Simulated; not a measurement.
Write the native input for the program that does the following.

- Task: relaxation of cell and atoms
- Functional: RPBE
- Dispersion: D4
- Potentials or basis: built-in PAW
- Cutoff: 420 eV (not typed: the program's choice for these potentials)
- k mesh: 6 × 6 × 6
- Occupations: fermi-dirac, width 0.05 eV
- Spin: collinear spin, ferromagnetic start
- Starting moments: [1.0, 1.0, 1.0, 1.0, 1.0, 1.0, 1.0, 1.0, 1.0, 0.0, 0.0, 0.0] μB

CaNi3:

```
Ni Ca
1.0
     2.48857    1.43678    7.99706
    -2.48857    1.43678    7.99706
     0.00000   -2.87355    7.99706
Ni Ca
9 3
Direct
  0.50000 0.50000 0.50000
  0.33253 0.33253 0.33253
  0.66747 0.66747 0.66747
  0.58020 0.08266 0.58020
  0.58020 0.58020 0.08266
  0.08266 0.58020 0.58020
  0.41980 0.91734 0.41980
  0.41980 0.41980 0.91734
  0.91734 0.41980 0.41980
  0.00000 0.00000 0.00000
  0.14031 0.14031 0.14031
  0.85969 0.85969 0.85969
```

The cell is a database's computed one.

One way to write it, as run:

input.yaml

```yaml
crystal:
  lattice:
    - [2.4885700697, 1.4367765996, 7.997061]
    - [-2.4885700697, 1.4367765996, 7.997061]
    - [0.0, -2.8735531992, 7.997061]
  atoms:
    - { symbol: Ni, position: [0.5, 0.5, 0.5], spin: 1.0 }
    - { symbol: Ni, position: [0.33253333, 0.33253333, 0.33253333], spin: 1.0 }
    - { symbol: Ni, position: [0.66746667, 0.66746667, 0.66746667], spin: 1.0 }
    - { symbol: Ni, position: [0.5801995, 0.082655, 0.5801995], spin: 1.0 }
    - { symbol: Ni, position: [0.5801995, 0.5801995, 0.082655], spin: 1.0 }
    - { symbol: Ni, position: [0.082655, 0.5801995, 0.5801995], spin: 1.0 }
    - { symbol: Ni, position: [0.4198005, 0.917345, 0.4198005], spin: 1.0 }
    - { symbol: Ni, position: [0.4198005, 0.4198005, 0.917345], spin: 1.0 }
    - { symbol: Ni, position: [0.917345, 0.4198005, 0.4198005], spin: 1.0 }
    - { symbol: Ca, position: [0.0, 0.0, 0.0] }
    - { symbol: Ca, position: [0.14030533, 0.14030533, 0.14030533] }
    - { symbol: Ca, position: [0.85969467, 0.85969467, 0.85969467] }
hamiltonian:
  xc: rpbe
  pseudopotentials: { kind: paw }
  dispersion: d4
magnetization:
  spin_polarized: true
kpoints:
  mp_grid: { grid: [6, 6, 6] }
scf:
  occupations: { method: fermi_dirac, width: 0.05 }
output:
  forces: true
  stress: true
relax:
  f_tol: 0.01
  max_steps: 40
  cell: { stress_tol: 0.05 }
```

Potentials or basis: built-in PAW.

The run is started by

```bash
$ dft run input.yaml --threads 4 --pin off --max-ram 11264MiB --backend cpu --events-out ev --progress --plain --runs-dir out
```

It gave:

The relaxed volume is 14.30 Å³/atom. The relaxed cell is a = 8.546 Å, b = 8.546 Å, c = 8.546 Å, α = 33.75°, β = 33.75°, γ = 33.75° and the space group after relaxing (to 0.05 Å) is R-3m (No. 166). The energy gained by relaxing is 0.4 meV/atom, the ionic steps are 5 and the pressure after relaxing is 0.0 GPa. The largest force after relaxing is 0.004 eV/Å. The net moment is 2.40 μB per cell, the absolute moment is 3.34 μB per cell and the site moments are Ni +0.19, +0.37, +0.32; Ca -0.02, -0.03 μB.

Caveat: the plane-wave basis is chosen anew once the cell has moved, so the energies of steps on either side of that aren't comparable; the PAW data sets come from PBE, with cores solved anew for the run's functional, which leaves a small shift of forces and pressure.

Run time: 5.7 min on 4 threads of Intel(R) Xeon(R) Processor @ 2.50GHz (Skylake/Cascade Lake), on a shared host, peak memory 1.5 GiB.
